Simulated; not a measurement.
## A substitution in ZnAg

Level of theory: DFT, PBE, scalar-relativistic, spin polarisation where moments were expected; plane waves to 420 eV with PAW datasets, Gaussian smearing of 0.05 eV.

ZnAg was relaxed to zero pressure in the COD cell structure.

Symmetry: Pm-3m, No. 221, cubic system. The conventional cell has a = 3.183 Å, b = 3.183 Å, c = 3.183 Å, α = 90.00°, β = 90.00°, γ = 90.00°. Zn (site symmetry m-3m) has 8 Ag at 2.76 Å as nearest neighbours. Ag (site symmetry m-3m) has 8 Zn at 2.76 Å as nearest neighbours. Neighbours are those within 15 % of a site's shortest distance, so a longer bond may be listed from one end only.

Results for ZnAg: a (Å) 3.183, V (Å³/atom) 16.12, shortest unlike bond (Å) 2.76, gap (eV) metal, B0 (GPa) 93, E_f (eV/atom) -0.04.

**Question.** All Ag is replaced by Cu and the cell relaxed again in the same space group. What comes out?

**Answer.** ZnCu: a (Å) 2.965, V (Å³/atom) 13.03, shortest unlike bond (Å) 2.57, gap (eV) metal, B0 (GPa) 114, E_f (eV/atom) -0.09.

The volume changes by −19.1 %, or −6.8 % in mean length, and the shortest unlike bond by -0.19 Å. The bulk modulus goes from 93.3 to 114.5 GPa, as V^−1.0: with like bonding the larger cell is the softer.

E_f is the formation energy from the elements run alike, at 0 K, without zero-point energy; it is good to about 0.01 eV/atom as a calculation.

All runs used the PAW datasets of the set soft_2.

Time and hardware: 13 of the runs behind this (PBE single point; inputs of 2 atoms) took 0.68 to 10 s of wall time each (median 1 s), on 2 to 4 threads of Arm Neoverse V1 or Arm Neoverse V2. Launch command of the longest: `dft run input.yaml --threads 2 --pin off --max-ram 2662MiB --backend cpu --events-out ev --progress --plain --runs-dir out`. The hosts were shared with other jobs. The program was a development build.
